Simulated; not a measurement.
# Cu: structure and electronic structure

Aim: relax Cu, then solve it with and without frozen cores. The runs shown use PAW, LAPW and crystal datasets. Its runs: relaxed (PAW); the reference run (LAPW, PAW and crystal datasets).

Method: DFT r²SCAN, with the methods named in each step.

## Step 1: The structure to begin with

The structure is cubic, space group Fm-3m (No. 225). The conventional cell has a = 3.615 Å, b = 3.615 Å, c = 3.615 Å, α = 90.00°, β = 90.00°, γ = 90.00°. Cu (site symmetry m-3m) is surrounded by 12 Cu at 2.56 Å.

Structure file:

```
Cu
1.0
     0.00000    1.80748    1.80748
     1.80748    0.00000    1.80748
     1.80748    1.80748    0.00000
Cu
1
Cartesian
  0.0000 0.0000 0.0000
```

## Step 2: Relaxed, PAW

Input file input.yaml:

```yaml
crystal:
  lattice:
    - [0.0, 1.80748, 1.80748]
    - [1.80748, 0.0, 1.80748]
    - [1.80748, 1.80748, 0.0]
  atoms:
    - { symbol: Cu, position: [0.0, 0.0, 0.0] }
kpoints:
  mp_grid: { grid: [24, 24, 24] }
scf:
  occupations: { method: fermi_dirac, width: 0.05 }
hamiltonian:
  xc: r2scan
  pseudopotentials: { kind: paw }
output:
  forces: true
  stress: true
relax:
  f_tol: 0.003
  max_steps: 80
  cell: {}
```

The run is started by

```console
dft run input.yaml --threads 1 --pin off --max-ram 3072MiB --backend cpu --events-out ev --progress --plain --runs-dir out
```

Output:

```text
Engine: dft
Pseudopotentials: kind: paw
Pseudopotential: Cu, paw, valence charge 19, recommended cutoff 500 eV (meta_gga)
Functional definition: r2SCAN
  parameter k0 = 0.174
  parameter k1 = 0.065
  parameter a1 = 4.9479
  exchange = r2scan_x(k0 = k0, k1 = k1, a1 = a1)
  correlation = r2scan_c
Crystal: 1 atoms, lattice volume = 11.810 Å³
Basis set: ecut = 500 eV, 307 PW (Γ), exchange–correlation on 80×80×80 points (64 copies of the dense FFT grid, shifted against one another)
Bands: 14, of which v1, the nominal top of the filled ones, is band 10 counted from 1 (9 counted from 0)
Symmetry: 48 space group operations
Space group: Fm-3m (ITA 225), of the structure as read, at distance tolerance 2.3e-5 Å
k-points: 413 of 13824
Non-local potential: Cu, projectors of the file, l = 0: 3, l = 1: 2, l = 2: 3, l = 3: 1
PAW form: soft (Blöchl's): semilocal exchange-correlation on the pseudo side does not see the compensation charge
PAW frozen core: Cu, regenerated for the run's functional (the file was generated under x = pbe(κ = 0.804, μ = 0.2195149727645171), c = pbe(β = 0.06672455060314922))
PAW one-centre angular grid: Cu, 590 points (default); XC on 160 Gauss nodes
Initial density: superposition of atomic densities (neutral atoms: chi_scale 0, normalization atom), corrected by the library's trained network
Initial wavefunctions: pseudopotential atomic-orbital guess
Functional: x = r2scan, c = r2scan; τ floored in thin density (d = 2e-4 eV/Å³)
SCF iter   1: F=—  HF=-6631.253371 eV  |F-HF|=—  |Δ(HF+E_count)|=         —  Δρ=4.05e-2  dr2=1.06e-1  dr2_τ=8.43e-4  ethr=1.77e-3  ⟨swp⟩=5.7  Hψ=29212  notcnv=0
preconditioner: auto → none  [metal: Δε(μ)=0.034 eV  Ē_g=17.973 eV  σ=0.050 eV  W_gap=0.17  n_scr=0 (ndim 8)  ℏωp=35.8 eV  f_vac=0.000  D(μ)=0.21/eV (n_scr^D=0)]
SCF iter   2: F=—  HF=-6631.266437 eV  |F-HF|=—  |Δ(HF+E_count)|=   1.31e-2  Δρ=4.07e-2  dr2=1.06e-1  dr2_τ=1.12e-3  ethr=5.60e-4  ⟨swp⟩=2.9  Hψ=13678  notcnv=0  defer=120
SCF iter   3: F=—  HF=-6631.234201 eV  |F-HF|=—  |Δ(HF+E_count)|=   3.22e-2  Δρ=3.25e-3  dr2=7.29e-4  dr2_τ=5.38e-6  ethr=5.56e-4  ⟨swp⟩=2.2  Hψ=9939  notcnv=0  defer=120
SCF iter   4: F=—  HF=-6631.234132 eV  |F-HF|=—  |Δ(HF+E_count)|=   6.85e-5  Δρ=7.41e-4  dr2=4.67e-5  dr2_τ=9.70e-7  ethr=3.84e-6  ⟨swp⟩=2.0  Hψ=7904  notcnv=0  defer=120
SCF iter   5: F=—  HF=-6631.234130 eV  |F-HF|=—  |Δ(HF+E_count)|=   2.45e-6  Δρ=1.45e-4  dr2=1.80e-6  dr2_τ=2.45e-8  ethr=2.46e-7  ⟨swp⟩=2.1  Hψ=7546  notcnv=0  defer=120
SCF iter   6: F=-6631.234133 eV  HF=-6631.234133 eV  |F-HF|=4.70e-8  |Δ(HF+E_count)|=   3.38e-6  Δρ=2.72e-5  dr2=5.50e-8  dr2_τ=5.84e-10  ethr=5.26e-10  ⟨swp⟩=3.0  Hψ=22489  notcnv=0
SCF 1 converged in 6 iterations: F = -6631.234133 eV  dr2 = 5.50e-8
relax step   1: F+E_penalty+E_count = -6631.23413322 eV  Δ(F+E_penalty+E_count) = +0.000e0 eV  max|allowed force component| = 0.000e0 eV/Å  Δτ_max = 0.0000 Å  P = -4.771 GPa  Ω = 11.810 Å³  (6 SCF iters, dr2 threshold 1.00e-7 eV, accepted)
Crystal: 1 atoms, lattice volume = 11.618 Å³
Basis set: ecut = 500 eV, 283 PW (Γ), exchange–correlation on 80×80×80 points (64 copies of the dense FFT grid, shifted against one another)
Initial density: handed on by an earlier stage of this run
Initial wavefunctions: those handed on with the density
iter 1 solved again at ethr=2.35e-5 eV; its pass at ethr=3.10e-3 eV (dr2=4.46e-3 eV) is discarded
SCF iter   1: F=—  HF=-6631.234631 eV  |F-HF|=—  |Δ(HF+E_count)|=         —  Δρ=7.82e-3  dr2=4.34e-3  dr2_τ=2.98e-3  ethr=2.35e-5  ⟨swp⟩=1.1  Hψ=34851  notcnv=0
preconditioner: auto → none  [metal: Δε(μ)=0.073 eV  Ē_g=17.939 eV  σ=0.050 eV  W_gap=0.34  n_scr=0 (ndim 8)  ℏωp=36.1 eV  f_vac=0.000  D(μ)=0.25/eV (n_scr^D=0)]
SCF iter   2: F=—  HF=-6631.240445 eV  |F-HF|=—  |Δ(HF+E_count)|=   5.81e-3  Δρ=1.06e-2  dr2=6.82e-3  dr2_τ=4.70e-5  ethr=2.29e-5  ⟨swp⟩=2.4  Hψ=10681  notcnv=0
SCF iter   3: F=—  HF=-6631.238702 eV  |F-HF|=—  |Δ(HF+E_count)|=   1.74e-3  Δρ=3.26e-3  dr2=5.82e-4  dr2_τ=7.15e-6  ethr=2.29e-5  ⟨swp⟩=2.2  Hψ=9349  notcnv=0
SCF iter   4: F=—  HF=-6631.238547 eV  |F-HF|=—  |Δ(HF+E_count)|=   1.56e-4  Δρ=1.11e-4  dr2=6.69e-7  dr2_τ=3.23e-8  ethr=3.06e-6  ⟨swp⟩=2.0  Hψ=8111  notcnv=0
SCF iter   5: F=—  HF=-6631.238553 eV  |F-HF|=—  |Δ(HF+E_count)|=   6.50e-6  Δρ=3.50e-4  dr2=7.19e-6  dr2_τ=1.39e-8  ethr=5.26e-10  ⟨swp⟩=4.8  Hψ=20325  notcnv=0
SCF iter   6: F=—  HF=-6631.238553 eV  |F-HF|=—  |Δ(HF+E_count)|=   5.76e-7  Δρ=1.24e-4  dr2=9.64e-7  dr2_τ=2.66e-9  ethr=3.52e-9  ⟨swp⟩=2.0  Hψ=8143  notcnv=0
SCF iter   7: F=-6631.238552 eV  HF=-6631.238552 eV  |F-HF|=4.81e-9  |Δ(HF+E_count)|=   1.68e-7  Δρ=9.71e-6  dr2=6.31e-9  dr2_τ=4.27e-11  ethr=5.26e-10  ⟨swp⟩=2.8  Hψ=20440  notcnv=0
SCF 2 converged in 7 iterations: F = -6631.238552 eV  dr2 = 6.31e-9
relax step   2: F+E_penalty+E_count = -6631.23855246 eV  Δ(F+E_penalty+E_count) = -4.419e-3 eV  max|allowed force component| = 0.000e0 eV/Å  Δτ_max = 0.0000 Å  P = -2.383 GPa  Ω = 11.618 Å³  energy of the carried Pulay correction = +1.010e-4 eV  (7 SCF iters, dr2 threshold 1.00e-7 eV, accepted)
Crystal: 1 atoms, lattice volume = 11.432 Å³
iter 1 solved again at ethr=2.20e-5 eV; its pass at ethr=3.10e-3 eV (dr2=4.18e-3 eV) is discarded
SCF iter   1: F=—  HF=-6631.236175 eV  |F-HF|=—  |Δ(HF+E_count)|=         —  Δρ=7.64e-3  dr2=4.08e-3  dr2_τ=2.90e-3  ethr=2.20e-5  ⟨swp⟩=1.1  Hψ=34874  notcnv=0
preconditioner: auto → none  [metal: Δε(μ)=0.063 eV  Ē_g=18.140 eV  σ=0.050 eV  W_gap=0.30  n_scr=0 (ndim 8)  ℏωp=36.4 eV  f_vac=0.000  D(μ)=0.25/eV (n_scr^D=0)]
SCF iter   2: F=—  HF=-6631.241717 eV  |F-HF|=—  |Δ(HF+E_count)|=   5.54e-3  Δρ=1.03e-2  dr2=6.26e-3  dr2_τ=4.45e-5  ethr=2.15e-5  ⟨swp⟩=2.3  Hψ=10489  notcnv=0
SCF iter   3: F=—  HF=-6631.240097 eV  |F-HF|=—  |Δ(HF+E_count)|=   1.62e-3  Δρ=3.10e-3  dr2=5.12e-4  dr2_τ=6.15e-6  ethr=2.15e-5  ⟨swp⟩=2.2  Hψ=9327  notcnv=0
SCF iter   4: F=—  HF=-6631.239959 eV  |F-HF|=—  |Δ(HF+E_count)|=   1.38e-4  Δρ=1.09e-4  dr2=7.48e-7  dr2_τ=3.11e-8  ethr=2.70e-6  ⟨swp⟩=2.0  Hψ=8076  notcnv=0
SCF iter   5: F=—  HF=-6631.239965 eV  |F-HF|=—  |Δ(HF+E_count)|=   5.90e-6  Δρ=3.75e-4  dr2=8.13e-6  dr2_τ=1.58e-8  ethr=5.26e-10  ⟨swp⟩=4.9  Hψ=20417  notcnv=0
SCF iter   6: F=—  HF=-6631.239964 eV  |F-HF|=—  |Δ(HF+E_count)|=   8.08e-7  Δρ=1.25e-4  dr2=9.58e-7  dr2_τ=2.69e-9  ethr=3.94e-9  ⟨swp⟩=2.0  Hψ=8859  notcnv=0
SCF iter   7: F=-6631.239964 eV  HF=-6631.239964 eV  |F-HF|=3.44e-9  |Δ(HF+E_count)|=   1.69e-7  Δρ=8.41e-6  dr2=4.62e-9  dr2_τ=3.42e-11  ethr=5.26e-10  ⟨swp⟩=2.7  Hψ=20504  notcnv=0
SCF 3 converged in 7 iterations: F = -6631.239964 eV  dr2 = 4.62e-9
relax step   3: F+E_penalty+E_count = -6631.23996415 eV  Δ(F+E_penalty+E_count) = -1.412e-3 eV  max|allowed force component| = 0.000e0 eV/Å  Δτ_max = 0.0000 Å  P = +0.162 GPa  Ω = 11.432 Å³  energy of the carried Pulay correction = +2.002e-4 eV  (7 SCF iters, dr2 threshold 1.00e-7 eV, accepted)
Crystal: 1 atoms, lattice volume = 11.443 Å³
iter 1 solved again at ethr=9.46e-8 eV; its pass at ethr=3.10e-3 eV (dr2=1.80e-5 eV) is discarded
SCF iter   1: F=—  HF=-6631.239949 eV  |F-HF|=—  |Δ(HF+E_count)|=         —  Δρ=5.01e-4  dr2=1.76e-5  dr2_τ=1.17e-5  ethr=9.46e-8  ⟨swp⟩=1.1  Hψ=33294  notcnv=0
preconditioner: auto → none  [metal: Δε(μ)=0.075 eV  Ē_g=18.152 eV  σ=0.050 eV  W_gap=0.35  n_scr=0 (ndim 8)  ℏωp=36.4 eV  f_vac=0.000  D(μ)=0.24/eV (n_scr^D=0)]
SCF iter   2: F=—  HF=-6631.239971 eV  |F-HF|=—  |Δ(HF+E_count)|=   2.25e-5  Δρ=6.78e-4  dr2=2.74e-5  dr2_τ=1.96e-7  ethr=9.25e-8  ⟨swp⟩=2.4  Hψ=8878  notcnv=0
SCF iter   3: F=—  HF=-6631.239964 eV  |F-HF|=—  |Δ(HF+E_count)|=   7.02e-6  Δρ=2.08e-4  dr2=2.32e-6  dr2_τ=2.84e-8  ethr=9.25e-8  ⟨swp⟩=2.5  Hψ=7879  notcnv=0
SCF iter   4: F=-6631.239964 eV  HF=-6631.239964 eV  |F-HF|=1.08e-8  |Δ(HF+E_count)|=   6.14e-7  Δρ=7.20e-6  dr2=2.21e-9  dr2_τ=1.31e-10  ethr=3.47e-10  ⟨swp⟩=3.1  Hψ=22891  notcnv=0
SCF 4 converged in 4 iterations: F = -6631.239964 eV  dr2 = 2.21e-9
relax step   4: F+E_penalty+E_count = -6631.23996357 eV  Δ(F+E_penalty+E_count) = +5.739e-7 eV  max|allowed force component| = 0.000e0 eV/Å  Δτ_max = 0.0000 Å  P = -0.005 GPa  Ω = 11.443 Å³  energy of the carried Pulay correction = +1.940e-4 eV  (4 SCF iters, dr2 threshold 6.59e-8 eV, accepted)
Initial wavefunctions: pseudopotential atomic-orbital guess (no wavefunctions were taken with the density)
iter 1 solved again at ethr=5.89e-10 eV; its pass at ethr=3.10e-3 eV (dr2=1.12e-7 eV) is discarded
SCF iter   1: F=—  HF=-6631.239798 eV  |F-HF|=—  |Δ(HF+E_count)|=         —  Δρ=6.13e-5  dr2=1.29e-7  dr2_τ=1.84e-7  ethr=5.89e-10  ⟨swp⟩=3.6  Hψ=48019  notcnv=0
preconditioner: auto → none  [metal: Δε(μ)=0.075 eV  Ē_g=18.150 eV  σ=0.050 eV  W_gap=0.35  n_scr=0 (ndim 8)  ℏωp=36.4 eV  f_vac=0.000  D(μ)=0.24/eV (n_scr^D=0)]
SCF iter   2: F=—  HF=-6631.239798 eV  |F-HF|=—  |Δ(HF+E_count)|=   2.64e-7  Δρ=7.83e-5  dr2=3.36e-7  dr2_τ=1.41e-8  ethr=5.89e-10  ⟨swp⟩=2.0  Hψ=9457  notcnv=0
SCF iter   3: F=—  HF=-6631.239799 eV  |F-HF|=—  |Δ(HF+E_count)|=   2.27e-7  Δρ=9.44e-5  dr2=5.58e-7  dr2_τ=5.28e-9  ethr=5.89e-10  ⟨swp⟩=2.0  Hψ=9740  notcnv=0
SCF iter   4: F=—  HF=-6631.239798 eV  |F-HF|=—  |Δ(HF+E_count)|=   1.74e-7  Δρ=2.32e-6  dr2=1.66e-10  dr2_τ=3.30e-11  ethr=5.89e-10  ⟨swp⟩=2.0  Hψ=9427  notcnv=0
SCF iter   5: F=-6631.239798 eV  HF=-6631.239798 eV  |F-HF|=2.73e-11  |Δ(HF+E_count)|=  4.78e-10  Δρ=4.53e-7  dr2=7.22e-12  dr2_τ=1.93e-12  ethr=1.00e-12  ⟨swp⟩=3.9  Hψ=25975  notcnv=0
SCF 5 converged in 5 iterations: F = -6631.239798 eV  dr2 = 7.22e-12
relax step   5: F+E_penalty+E_count = -6631.23979846 eV  Δ(F+E_penalty+E_count) = +1.651e-4 eV  max|allowed force component| = 0.000e0 eV/Å  Δτ_max = 0.0000 Å  P = -0.030 GPa  Ω = 11.443 Å³  stress off target by 3.00e-2 GPa  SCF on the basis re-selected at this cell (its energy is not comparable with the rows above)  (5 SCF iters)
basis re-selected at this cell: Δ(F+E_penalty+E_count) = +1.651e-4 eV, ΔP = -0.025 GPa vs the last step (what re-selecting the basis moved, of the pressure what is left beyond the Pulay correction that the steps carried, after the strain that the cell walked since its last selection, with what the two solves' SCF thresholds leave and, on support functions, any second-order correction that the steps lacked; it is no measure of the basis error at this ecutwfc). This SCF's stress stands 3.00e-2 GPa from its target on what of the cell is left free (relax.cell.stress_tol is 5.00e-2 GPa) and its largest allowed force component is 0.00e0 eV/Å (relax.f_tol is 3.00e-3 eV/Å): within both
SCF converged after 5 iterations
Free energy (F): -6631.239798 eV
Harris-Foulkes:  -6631.239798 eV  (|F-HF|=2.73e-11)
Internal energy: -6631.237795 eV  (E = F + TS)
E sigma→0 (E₀):  -6631.238797 eV
Entropy (-TS):   -0.002004 eV (-2.004 meV/atom)
Fermi energy:    17.266739 eV
--- Per-component energies (eV) ---
  E_band       = -374.865015
  E_kinetic    = 300.029124
  E_local      = -4002.662639  (includes V_loc(G=0)·N_el)
  E_nonlocal   = 395.366604
  E_hartree    = 1769.694794
  E_xc         = -83.932877
  E_vxc        = -124.874609  (∫ρ·V_xc dr)
  E_paw        = -1678.116171  (= ΣΔE_a)
  E_vpaw       = -491.104919  (= ΣTr[D̂ρ^β])
  E_aug_tail   = 0.000154  (compensation charges beyond the density's cutoff)
  E_vtau       = 8.991743  (kinetic-family band-sum trace: ∫τ·v_τ [+ j·A + Jᵃ·Aᵃ] dr)
  E_ewald      = -3331.315677
  E_core_change = -0.301108  (= ΣΔE_core)
  E_smearing   = -0.002004  (= −TS)
  E_closure    = -0.000000  (closes the sum)
  Σ components = -6631.239798   (vs F -6631.239798, Δ=0.00e0)
--- Forces (eV/Å), atoms counted from 1 ---
  atom   1  Cu    -0.00000000     0.00000000    -0.00000000
  max |Σ_I F_I| component: 5.34e-32 eV/Å
--- Stress (GPa, compression-positive) ---
       -0.029969       0.000000       0.000000
        0.000000      -0.029969      -0.000000
        0.000000      -0.000000      -0.029969
  P = ⅓ Tr σ = -0.0300 GPa (-0.300 kbar)
--- Relaxed structure (4 steps of the walk, 4 accepted, 1 SCFs on fresh bases) ---
  F+E_penalty+E_count = -6631.23979846 eV   max|allowed force component| = 0.000e0 eV/Å   (the final SCF, on the basis selected at the relaxed cell)
  cell:  # Å, volume = 11.4435 Å³
    - [-2.8024546180925743e-34, 1.7885846415002518, 1.7885846415002518]
    - [1.7885846415002518, 1.1584009856036066e-34, 1.7885846415002518]
    - [1.7885846415002518, 1.7885846415002518, 1.6360921136875682e-34]
  atoms:
    - { symbol: Cu, position: [0.0, 0.0, 0.0] }
```

Wall time 38 s (1 thread of Intel Xeon Platinum 8259CL at 2.50GHz (Skylake/Cascade Lake), shared host); peak memory 0.55 GiB.

Step by step:

```tsv
step	energy from step 1 (eV/cell)	largest force component (eV/Å)	pressure (GPa)	volume (Å³)
1	0.0000	0.0000	-4.77	11.81
2	-0.0044	0.0000	-2.38	11.62
3	-0.0058	0.0000	0.16	11.43
4	-0.0058	0.0000	0.00	11.44
5	-0.0057	0.0000	-0.03	11.44
```

Step 1 is the start. Step 5 repeats the geometry before on a plane-wave basis chosen anew for that cell, so the energy can jump there without any move; the table keeps such jumps.

| input's cell | before | after | change |
| --- | --- | --- | --- |
| a (Å) | 2.556 | 2.529 | -1.0 % |
| b (Å) | 2.556 | 2.529 | -1.0 % |
| c (Å) | 2.556 | 2.529 | -1.0 % |
| volume (Å³/atom) | 11.81 | 11.44 | -3.1 % |

(Continued in part 2 of 2.)
